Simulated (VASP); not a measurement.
Runs of VASP 6.6.1 on SiRu. It takes space group Pm-3m (No. 221, cubic). Conventional cell: a = 2.916 Å, b = 2.916 Å, c = 2.916 Å, α = 90.00°, β = 90.00°, γ = 90.00°. Ru (site symmetry m-3m) is surrounded by 8 Si at 2.53 Å. Si (site symmetry m-3m) is surrounded by 8 Ru at 2.53 Å. The cell comes from a database or a generator and needn't be the stable form of this composition.

| task | level | potentials or basis | spin | U | cell | k mesh | cutoff (eV) | smearing | k-point spacing | optimiser | other keys | gap on the mesh (eV) | pressure (GPa) |
| --- | --- | --- | --- | --- | --- | --- | --- | --- | --- | --- | --- | --- | --- |
| relaxation of the atoms | SCAN+D3(BJ) | VASP PAW PBE potentials, release 54 (Ru_pv, Si) | off | - | atoms relaxed from: volume scaled by 1.25 | - | 520 | tetrahedron | 0.3 | LBFGS | KSPACING = 0.3; LASPH = no | none | -41.1 |
| single point | LDA | VASP PAW LDA potentials, release 64 (Ru_pv, Si) | off | - | as given | 9 × 9 × 9 | 520 | gaussian 0.05 eV | - | - | - | none | (a) |
| relaxation of cell and atoms | optB86b-vdW | VASP PAW PBE potentials, release 64 (Ru_pv, Si) | SOC, no magnetisation | - | relaxed | 7 × 7 × 7 | 600 | gaussian 0.05 eV | - | - | - | - | 0.0 |
| single point | LDA | VASP PAW LDA potentials, release 64 (Ru, Si) | off | - | as given | 9 × 9 × 9 | 500 | gaussian 0.02 eV | - | - | - | none | -5.0 |
| electron localisation function | PBEsol+D4+U | VASP PAW PBE potentials, release 64 (Ru_pv, Si) | off | Ru d U = 1 eV | as given | 9 × 9 × 9 | 520 | fermi-dirac 0.02 eV | - | - | - | none | -6.1 |

Estimate the missing entries.

(a) -5.5.

Caveats: the PAW data sets were made with another functional, which shifts forces and pressure a little (some runs); pairwise dispersion overbinds metals, which lowers pressure and volume (some runs); the relaxation stopped at its first step, so nothing moved (some runs); tetrahedron occupations give inexact forces and stress in metals (some runs); U without spin polarisation on a metal has little footing (some runs); the U is typed as a test and isn't derived for this compound (some runs).

A k mesh can miss the band edges, and rows without SOC leave out spin-orbit coupling on Ru.

A gap of «none» marks a metal or a gap under the smearing width.

The runs don't all hold the same shells in valence.

Runs at the PBE level aren't shown here.

Wall times with 2 atoms in the input: LDA single point (2 runs), 9.9 to 15 s each; SCAN+D3(BJ) relaxation, 24 s; optB86b-vdW cell relaxation with spin-orbit coupling, 2.4 min. They ran on one MPI rank of Intel Xeon Platinum 8488C (Sapphire Rapids) or Intel Xeon Platinum 8559C (Emerald Rapids). Launch command of the longest: `mpirun -np 1 vasp_ncl > vasp.out`. This isn't a like-for-like benchmark. The hosts were shared with other jobs.
